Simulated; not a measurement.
**Two inputs for Al₂Si₂H₄O₉**

Cell: a Materials Project structure (computed, not necessarily an observed phase).

```cif
data_Al2Si2H4O9
_symmetry_space_group_name_H-M 'Cc'
_symmetry_Int_Tables_number 9
_cell_length_a 9.0497
_cell_length_b 5.2327
_cell_length_c 14.9032
_cell_angle_alpha 90.000
_cell_angle_beta 99.211
_cell_angle_gamma 90.000
loop_
_atom_site_label
_atom_site_type_symbol
_atom_site_symmetry_multiplicity
_atom_site_Wyckoff_symbol
_atom_site_fract_x
_atom_site_fract_y
_atom_site_fract_z
Al1 Al 4 a 0.3328 0.0659 0.5020
Al3 Al 4 a 0.6684 0.0689 0.5021
Si5 Si 4 a 0.5644 0.2188 0.6885
Si7 Si 4 a 0.2360 0.2338 0.6896
H9 H 4 a 0.4207 0.6769 0.5886
H11 H 4 a 0.1077 0.0791 0.8838
H13 H 4 a 0.7896 0.1027 0.8731
H15 H 4 a 0.4640 0.1172 0.8783
O17 O 4 a 0.1361 0.9980 0.7199
O19 O 4 a 0.6796 0.9959 0.7351
O21 O 4 a 0.4121 0.1956 0.7361
O23 O 4 a 0.5232 0.1812 0.5794
O25 O 4 a 0.7177 0.7622 0.5798
O27 O 4 a 0.3249 0.7645 0.5766
O29 O 4 a 0.1778 0.8715 0.4368
O31 O 4 a 0.7897 0.8720 0.4378
O33 O 4 a 0.4840 0.9568 0.4388
```

One atom of each set is listed; the run and its k-mesh use a cell of 34 atoms with edges of 5.23, 5.23, 14.90 Å.

Reference run. Level of theory: DFT, PBE, plane waves and PAW, scalar-relativistic, 420 eV cutoff, Γ-centred 5×5×2 k-points, Fermi–Dirac smearing 0.02 eV.

(1) The input is changed as follows: `basis.ecutrho_ratio`: not typed → 4; `total_charge`: not typed → -1. What happens to V_zz (10²¹ V/m²) and η?

Answers

(1) 

```tsv
site	V_zz reference	η reference	V_zz changed	η changed
Si7	-0.94	0.84	-0.85	0.92
H11	4.44	0.06	4.35	0.06
H15	4.09	0.07	4.04	0.07
O17	9.36	0.18	9.16	0.20
O19	8.43	0.54	8.24	0.56
O21	8.33	0.60	8.14	0.63
O23	5.87	0.98	-5.72	0.96
O25	-5.91	0.98	-5.80	0.92
O27	12.35	0.51	12.06	0.54
O29	13.06	0.62	12.56	0.64
O31	12.83	0.63	12.36	0.65
O33	12.63	0.67	12.24	0.69
```

The largest change of V_zz along a kept axis is on O29, from 13.06 to 12.56. In per cent, |V_zz| changes by -2 to -1 on H, -4 to -2 on O (all sites that start above 2, bar those whose gradient vanishes or changes sign or whose main axis turns by over 40°). On O23 the largest principal value lies along another axis in the second run, so the two V_zz can't be compared directly. The table leaves out 5 of the 17 sites, with |V_zz| up to 4.26; their tensors move by 0.09 at most along any direction. The statements above cover all sites. The changed cell holds a charge of -1 on a uniform background, so it isn't the neutral crystal. It has an odd number of electrons and no spin polarisation, so the extra carrier is shared by both spins and spread out, where a real one carries spin and can localise. The gap no longer holds the Fermi energy in the changed run, so its gradients also hang on the k-mesh and the smearing. SCF iterations: 8 and 10.

On the reference run: The largest force is 0.3 eV/Å, so the atoms aren't at the calculated equilibrium and relaxing them would move these values.

Timing: of two timed runs behind this (inputs of 34 atoms), the shorter took 45 s of wall time and the longer 50 s, on one thread of AMD EPYC 9R45 (Zen 5). Launch command: `dft run input.yaml --threads 1 --pin off --max-ram 2560MiB --backend cpu --events-out ev --progress --plain --runs-dir out`. The hosts were shared, so the times are rough. The program was a development build.
